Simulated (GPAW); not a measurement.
The system is SiC (Moissanite 3C).

```
Si C
1.0
     0.00000    2.17900    2.17900
     2.17900    0.00000    2.17900
     2.17900    2.17900    0.00000
Si C
1 1
Direct
  0.00000 0.00000 0.00000
  0.75000 0.75000 0.75000
```

Base run:

* Program: GPAW 26.7.0
* Functional: vdW-DF2
* Potentials or basis: GPAW PAW data sets (gpaw-data 1.2.1)
* Cutoff: 800 eV
* Basis: pw
* k mesh: 10 × 10 × 10
* Occupations: fermi-dirac, width 0.05 eV
* Spin: no spin polarisation

Its results: band gap on the k mesh 1.93 eV, indirect (least direct gap 5.00 eV).

**Question.** After a change of settings the same cell gave: band gap on the k mesh 1.72 eV, indirect (least direct gap 5.06 eV). Which change was it?
A. functional from vdW-DF2 to PBE; potentials or basis from GPAW PAW data sets (gpaw-data 1.2.1) to SG15 ONCV 1.2; cutoff from 800 eV to 1100 eV
B. functional from vdW-DF2 to vdW-DF-cx; band points from 60 to 100
C. functional from vdW-DF2 to PBE; occupations from fermi-dirac, width 0.05 eV to gaussian, width 0.028 eV
D. functional from vdW-DF2 to r4SCAN

**Answer.** D.

Not every run made on this cell is shown here.

Run times: 7 timed runs behind this (inputs of 2 atoms) needed 9.6 s to 2.1 min of wall time each (median 29 s), on one thread of various AMD EPYC, Arm Neoverse and Intel Xeon processors. The hosts were shared, so the times are rough.
